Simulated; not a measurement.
Runs of the program on YSb2. The structure is orthorhombic, space group C222 (No. 21). The conventional cell has a = 3.603 Å, b = 6.370 Å, c = 7.516 Å, α = 90.00°, β = 90.00°, γ = 90.00°. Sb (site symmetry 2) is surrounded by 2 Y at 3.06 Å and 2 Sb at 3.17 Å. Y (site symmetry 222) has 4 Sb at 3.06 Å as nearest neighbours. The cell comes from a database or a generator and needn't be the stable form of this composition.

```csv
level,share of exact exchange,gap on the mesh (eV),pressure (GPa),largest force (eV/Å)
HSE06,0.25,none,-1.7,0.21
HSE06 form with a typed share of exact exchange,0.1,none,(a),0.21
HSE06 form with a typed share of exact exchange,0.5,none,-3.0,0.20
HSE06 form with a typed share of exact exchange,0.15,none,-1.1,0.21
HSE06 form with a typed share of exact exchange,0,none,-0.3,0.21
HSE06 form with a typed share of exact exchange,0.35,none,(b),0.21
```

Alike in all rows: task single point; potentials or basis built-in PAW; no spin polarisation; cell as given; k mesh 5 × 5 × 2; cutoff (eV) 420; smearing fermi-dirac 0.05 eV; the mesh is coarse, so values aren't converged.

**Question.** Estimate the missing entries.

**Answer.** (a) -0.8; (b) -2.2.

Caveats: all runs use coarse meshes; the PAW data sets come from PBE, with cores solved anew for the run's functional, which leaves a small shift of forces and pressure (some runs); the thresholds are loose for stress (some runs); the PAW data sets were made with another functional, which shifts forces and pressure a little (some runs).

A k mesh can miss the band edges, and the runs leave out spin-orbit coupling on Sb, Y.

A gap of «none» marks a metal or a gap under the smearing width.

Time and hardware: 6 timed runs behind this (inputs of 3 atoms) needed 1.3 to 27 s of wall time each (median 25 s), on 2 threads of Intel Xeon 6975P-C (Granite Rapids). For example: HSE06 single point, 24 s. Launch command: `dft run input.yaml --threads 2 --pin off --max-ram 5632MiB --backend cpu --events-out ev --progress --plain --runs-dir out`. The hosts were shared, so the times are rough. The program was a development build.
